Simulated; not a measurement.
# TlBiTe2 under changes of volume

One of the cells (34.186 Å³/atom); the others are scaled copies at fixed shape and fractional positions:

```xyz
4
Lattice="2.2633 1.3067 7.7059 -2.2633 1.3067 7.7059 0.0000 -2.6135 7.7059" Properties=species:S:1:pos:R:3 pbc="T T T"
Bi    0.0000    0.0000   11.5588
Tl    0.0000    0.0000    0.0000
Te    0.0000    0.0000    5.7794
Te    0.0000    0.0000   17.3382
```

```yaml
Program: an electronic-structure code
Functional: LDA
Potentials_or_basis: all-electron LAPW, scalar-relativistic
Cutoff: 163 eV (chosen from the basis error)
Basis_error_allowed: 0.002 eV/atom
k_mesh: 7 × 7 × 7
Occupations: fermi-dirac, width 0.05 eV
Spin: no spin polarisation
```

```csv
volume (Å³/atom),energy over the lowest point (meV/atom),pressure (GPa),gap on the mesh (eV),largest force (eV/Å)
32.135,0.00,-0.4,0.11,0.647
32.819,3.87,-1.4,0.17,0.696
33.502,11.56,-2.2,0.22,0.741
34.186,22.62,-3.0,0.26,0.781
34.870,36.68,-3.6,0.31,0.818
35.553,53.37,-4.2,0.35,0.852
36.237,?,?,?,?
```

Question: What does the run at 36.237 Å³/atom give?

Answer: Energy over the lowest point 72.36 meV/atom; pressure -4.7 GPa; gap on the mesh 0.38 eV; largest force 0.883 eV/Å.

Worked out: A Birch-Murnaghan fit of order 3 (a polynomial in V^(-2/3)) to the other rows has its minimum at 31.85 Å³/atom, just outside them, with B0 = V·E''(V) = 49 GPa and B' = 4.7 at fixed shape and positions, which overstates the stiffness. It gives 72.42 meV/atom at 36.237 Å³/atom, against the run's 72.36, and -dE/dV = -4.7 GPa, against -4.7. A straight line through the other rows of the gap, of slope 2.35 eV per unit of ln V, extrapolates to 0.40 eV, against the run's 0.38.

Energies are extrapolated to zero smearing.

Caveats: spin-orbit coupling is left out, which as a rule narrows the gap of such compounds by several tenths of an eV; an odd mesh through Γ misses points on the zone boundary, where band edges often lie; the cell's inner coordinates are idealised or old, which leaves forces on the atoms.

Timing: 7 timed runs behind this (LDA single point; inputs of 4 atoms) needed 27 to 37 s of wall time each (median 29 s), on 2 threads of Arm Neoverse V1. Launch command: `dft run input.yaml --threads 2 --pin off --max-ram 8192MiB --backend cpu --events-out ev --progress --plain --runs-dir out`. The hosts were shared, and the program was a development build.
